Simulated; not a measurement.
Calculated ¹⁷O NMR of the central transition for SnO₂

Cell: a Materials Project structure (computed, not necessarily an observed phase), atoms as given.

```xyz
12
Lattice="-3.2489 3.4145 3.4140 3.2489 -3.4145 3.4140 3.2489 3.4145 -3.4140" Properties=species:S:1:pos:R:3 pbc="T T T"
Sn    0.0000    5.1217    1.6824
Sn    3.2489   -1.7072    1.7316
Sn    1.6244    1.7072    1.7070
Sn   -1.6244    1.7072    1.7070
O     1.6421    1.7072   -0.3858
O     3.2489    3.0287    1.7347
O     4.8557    1.7072   -0.3858
O     3.2489    0.3858    1.7347
O     0.0000    3.0287    1.6793
O     0.0000    0.3858    1.6793
O    -1.6068    1.7072    3.7998
O     1.6068    1.7072    3.7998
```

Atom numbers follow the list; atoms alike are taken as one site, whose name carries the number of the first.

All values are calculated (DFT, r2SCAN, plane waves and PAW (field gradients read without the response of the frozen cores, which leaves them typically 4 to 6 % off), scalar-relativistic, 500 eV cutoff, Γ-centred 5×5×5 k-points, Fermi–Dirac smearing 0.02 eV), not measured.

¹⁷O has I = 5/2 and Q = -25.58 mb (Pyykkö 2018); at 28.2 T its Larmor frequency is ν₀ = 162.8 MHz. Only the quadrupole interaction is simulated: positions count from each site's isotropic chemical shift, and J coupling is left out, as are shift anisotropy and dipolar coupling, which fast spinning averages.

Problem. Simulate the second-order pattern (fast magic-angle spinning, Gaussian broadening 0.2 kHz) of site O (3 Sn at 2.09–2.10 Å).

Solution. The calculation gives C_Q = 7.01 MHz and η = 0.11, so ν_Q = 1.05 MHz and the centre of gravity lies at -11.2 ppm (-1.82 kHz).

```json
{"offset (kHz)": "-4.743", "height": "0"}
{"offset (kHz)": "-4.628", "height": "1"}
{"offset (kHz)": "-4.513", "height": "4"}
{"offset (kHz)": "-4.398", "height": "6"}
{"offset (kHz)": "-4.282", "height": "6"}
{"offset (kHz)": "-4.167", "height": "6"}
{"offset (kHz)": "-4.052", "height": "7"}
{"offset (kHz)": "-3.936", "height": "7"}
{"offset (kHz)": "-3.821", "height": "7"}
{"offset (kHz)": "-3.706", "height": "7"}
{"offset (kHz)": "-3.590", "height": "7"}
{"offset (kHz)": "-3.475", "height": "7"}
{"offset (kHz)": "-3.360", "height": "8"}
{"offset (kHz)": "-3.244", "height": "8"}
{"offset (kHz)": "-3.129", "height": "10"}
{"offset (kHz)": "-3.014", "height": "25"}
{"offset (kHz)": "-2.898", "height": "53"}
{"offset (kHz)": "-2.783", "height": "78"}
{"offset (kHz)": "-2.668", "height": "82"}
{"offset (kHz)": "-2.552", "height": "67"}
{"offset (kHz)": "-2.437", "height": "56"}
{"offset (kHz)": "-2.322", "height": "51"}
{"offset (kHz)": "-2.207", "height": "49"}
{"offset (kHz)": "-2.091", "height": "47"}
{"offset (kHz)": "-1.976", "height": "46"}
{"offset (kHz)": "-1.861", "height": "46"}
{"offset (kHz)": "-1.745", "height": "46"}
{"offset (kHz)": "-1.630", "height": "47"}
{"offset (kHz)": "-1.515", "height": "48"}
{"offset (kHz)": "-1.399", "height": "50"}
{"offset (kHz)": "-1.284", "height": "53"}
{"offset (kHz)": "-1.169", "height": "58"}
{"offset (kHz)": "-1.053", "height": "66"}
{"offset (kHz)": "-0.938", "height": "82"}
{"offset (kHz)": "-0.823", "height": "100"}
{"offset (kHz)": "-0.707", "height": "92"}
{"offset (kHz)": "-0.592", "height": "64"}
{"offset (kHz)": "-0.477", "height": "26"}
{"offset (kHz)": "-0.361", "height": "4"}
{"offset (kHz)": "-0.246", "height": "0"}
```

At O V_zz stands upright on the plane through its three neighbours (within 1°).

At this cell the r2SCAN pressure is -8 GPa, so with r2SCAN the cell would shrink if it were relaxed. The entry's cell may itself be off. Without spin–orbit coupling (the program notes it for Sn) the gradients can shift by some per cent, and by up to a factor of two, as the program warns.

Hardware: 1 thread of Intel Xeon Platinum 8375C CPU @ 2.90GHz (Ice Lake) (x86_64; 16 cores open to the job, memory cap 3.0 GiB, no GPU), a shared host with a load of 0.6 a core. Wall time 34 s, CPU time 34 s, peak memory 0.96 GiB.
